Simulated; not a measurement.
## A run on WO₂ that went wrong

Someone meant to compute WO₂ with PBE, plane waves and PAW and wrote this input.

```yaml
crystal:
  lattice:
    - [4.86, 0.0, 0.0]
    - [0.0, 4.86, 0.0]
    - [0.0, 0.0, 2.77]
  atoms:
    - { symbol: W, position: [0.0, 0.0, 0.0] }
    - { symbol: W, position: [0.5, 0.5, 0.5] }
    - { symbol: O, position: [0.3, 0.3, 0.0] }
    - { symbol: O, position: [0.2, 0.8, 0.5] }
    - { symbol: O, position: [0.7, 0.7, 0.0] }
    - { symbol: O, position: [0.8, 0.2, 0.5] }
basis:
  ecutwfc: 420
kpoints:
  mp_grid: { grid: [8, 8, 12] }
hamiltonian:
  xc: pbe
scf:
  occupations: { method: gaussian, width: 0.1 }
  max_iter: 12
  convergence: { dr2_threshold: "1e-19 eV" }
output:
  forces: true
  stress: true
  eigenvalues: true
```

Command:

```bash
dft run input.yaml --threads 1 --pin off --max-ram 2560MiB --backend cpu --events-out ev --progress --plain --runs-dir out
```

From the log (HF is the Harris–Foulkes energy, dr2 the density residual in eV):

```text
Pseudopotential: W, paw, valence charge 14, recommended cutoff 420 eV (normal)
Pseudopotential: O, paw, valence charge 6, recommended cutoff 420 eV (normal)
Crystal: 6 atoms, lattice volume = 65.426 Å³
Basis set: ecut = 420 eV, 1293 PW (Γ), exchange–correlation on 72×72×40 points (8 copies of the dense FFT grid, shifted against one another)
Bands: 32, of which v1, the nominal top of the filled ones, is band 26 counted from 1 (25 counted from 0)
Symmetry: 16 space group operations
Space group: P42/mnm (ITA 136), of the structure as read, at distance tolerance 4.0e-5 Å
k-points: 105 of 768
Initial density: superposition of atomic densities, corrected by the library's trained network
SCF iter   1: HF=-23039.540082 eV  Δρ=7.82e-3  dr2=2.49e-2
SCF iter   2: HF=-23039.538169 eV  Δρ=3.94e-3  dr2=7.26e-3
SCF iter   3: HF=-23039.536141 eV  Δρ=9.55e-4  dr2=3.87e-4
SCF iter   4: HF=-23039.536110 eV  Δρ=3.21e-4  dr2=5.84e-5
   ...
SCF iter  10: HF=-23039.536016 eV  Δρ=1.36e-8  dr2=4.57e-14
SCF iter  11: HF=-23039.536016 eV  Δρ=2.74e-9  dr2=1.88e-15
SCF iter  12: HF=-23039.536016 eV  Δρ=3.85e-10  dr2=7.13e-17
Error: did not converge after 12 iterations: dr2 = 7.13e-17 (threshold 1.00e-19), under the density mixer `msr1`, which `scf.mixing.algorithm: auto` chose by the deck's other keys (type `scf.mixing.algorithm: msr1` to keep it); raise `scf.max_iter`, which need not help a stalled SCF …
```

Task: What is wrong, and how is it cured?

Result: The fault is an SCF threshold too tight for the iterations allowed. The residual can't fall so far within the iterations allowed. The cure is the default threshold.

Fix:

```diff
 scf:
-  max_iter: 12
-  convergence: { dr2_threshold: "1e-19 eV" }
```

With the mended input the run converges and gives a pressure of 20.66 GPa, no gap.

The mended run took 15 s on 1 thread of Intel(R) Xeon(R) Platinum 8259CL CPU @ 2.50GHz (Skylake/Cascade Lake) (shared host), peak memory 0.65 GiB.